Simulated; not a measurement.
Input and command of a calculation (plane waves; scalar-relativistic PAW potentials unless the input names others):

```yaml
crystal:
  lattice:
    - [3.2791854394, 0.0, 0.0]
    - [-1.6395927197, 2.8398578942, 0.0]
    - [0.0, 0.0, 12.788128837]
  atoms:
    - { symbol: W, position: [0.6870842562, 0.3424377979, 0.250001698] }
    - { symbol: W, position: [0.3370188162, 0.6903490927, 0.7506474698] }
    - { symbol: Se, position: [0.3275985313, 0.6486672878, 0.3866740282] }
    - { symbol: Se, position: [0.6678946866, 0.3505331076, 0.8803755117] }
    - { symbol: Se, position: [0.3333714484, 0.6401617177, 0.1160173649] }
    - { symbol: Se, position: [0.6470322614, 0.3278509963, 0.6162839274] }
basis:
  ecutwfc: 420
kpoints:
  mp_grids: { grid: [12, 12, 2] }
hamiltonian:
  xc: pbe
  dispersion: d3bj
scf:
  occupations: { method: gaussian, width: 0.05 }
  max_iter: 60
output:
  forces: true
  eigenvalues: true
  stress: true
```

```bash
dft run input.yaml --threads 1 --pin off --max-ram 2560MiB --backend cpu --events-out ev --progress --plain --runs-dir out
```

Q: What will the program do with this input?

A: The program refuses it, because of a misspelt key (the key kpoints.mp_grid typed as mp_grids). With the key spelt rightly it is accepted.

Abridged log:
```
Error: YAML parse error: error: line 16 column 3: unknown field `mp_grids`, expected one of mp_grid, list, band_path, initial_grid, further_shifts
  --> <input>:16:3
   |
14 |   ecutwfc: 420
15 | kpoints:
16 |   mp_grids: { grid: [12, 12, 2] }
   |   ^ unknown field `mp_grids`, expected one of mp_grid, list, band_path, initial_grid, further_shifts
17 | hamiltonian:
18 |   xc: pbe
   |
```